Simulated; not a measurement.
# Moving the pressure in HfTaN2

The cell as given:

It takes space group R-3m (No. 166, trigonal). Conventional cell: a = 3.173 Å, b = 3.173 Å, c = 15.403 Å, α = 90.00°, β = 90.00°, γ = 120.00°. Ta (site symmetry -3m) has 6 N at 2.24 Å as nearest neighbours. Around Hf (site symmetry -3m) lie 6 N at 2.23 Å. Around N (site symmetry 3m) lie 3 Hf at 2.23 Å and 3 Ta at 2.24 Å.

The cell comes from a database or a generator and needn't be the stable form of this composition.

Kept alike: task relaxation of cell and atoms; functional PBEsol; k mesh 10 × 10 × 10; occupations fermi-dirac, width 0.05 eV; no spin polarisation. Program: an electronic-structure code, all-electron LAPW, scalar-relativistic. The mesh is that of the run's cell of 4 atoms. No spin-orbit coupling.

```tsv
pressure, P (GPa)	volume (Å³/atom)
0	10.903
5	10.739
10	?
20	10.312
30	10.071
```

The relaxations keep at least the cell's symmetry (R-3m). The runs follow the start's structure, whether or not it is the stable one at these pressures. P is the pressure aimed at, which the runs meet within some hundredths to tenths of a GPa.

Q: Fit the rows shown and predict the run at 10 GPa.

A: Murnaghan's form V = V0 (1 + B′P/B0)^(-1/B′) through the rows shown has V0 = 10.9031, B0 = 319 GPa and B′ = 4.15 (largest miss 0.0002); at P = 10 it gives 10.586 Å³/atom. The run gave: volume 10.587 Å³/atom.

Timing: 5 timed runs behind this (PBEsol cell relaxation; inputs of 4 atoms) took 3.7 to 4 min of wall time each (median 3.8 min), on 2 threads of Arm Neoverse V2. Launch command: `dft run input.yaml --threads 2 --pin off --max-ram 8192MiB --backend cpu --events-out ev --progress --plain --runs-dir out`. The hosts were shared with other jobs. The program was a development build.
